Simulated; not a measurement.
TiPd across functionals

```yaml
crystal:
  lattice:
    - [3.18000, 0.00000, 0.00000]
    - [0.00000, 3.18000, 0.00000]
    - [0.00000, 0.00000, 3.18000]
  atoms:
    - { symbol: Ti, position: [0.50000, 0.50000, 0.50000] }
    - { symbol: Pd, position: [0.00000, 0.00000, 0.00000] }
```

Atom numbers follow the list: Ti1, Pd2.

The cell is COD entry 1523469, as deposited and not checked against the literature; nothing was relaxed.

Spin polarisation is left out, and whether a magnetic state lies lower isn't shown here.

One fixed cell is solved with several functionals by all-electron LAPW, scalar-relativistically. A positive pressure means that the functional wants a larger cell.

Numerical set-up: a Γ-centred 13×13×13 k mesh, Fermi–Dirac smearing of 0.08 eV, basis error target 0.5 meV/atom, no spin polarisation.

| setting | P (GPa) | lowest level at Γ above −25 eV, from the valence-band top or, without a gap, the Fermi level (eV) |
| --- | --- | --- |
| PBE | ? | -7.28 |
| LDA | -11.49 | -7.29 |
| PBEsol | -6.85 | -7.33 |
| r²SCAN | -3.56 | ? |

(1) What belongs in the row "r²SCAN", column "lowest level at Γ above −25 eV, from the valence-band top or, without a gap, the Fermi level (eV)"?

(2) Fill in "P (GPa)" for the row "PBE".

## Answers

(1) -7.72.

(2) -0.47.

Cost: 4 timed runs behind this (inputs of 2 atoms) needed 25 to 35 s of wall time each, on one thread of Arm Neoverse V2. Launch command: `dft run input.yaml --threads 1 --pin off --max-ram 2048MiB --backend cpu --events-out ev --progress --plain --runs-dir out`. The hosts were shared, and the program was a development build.
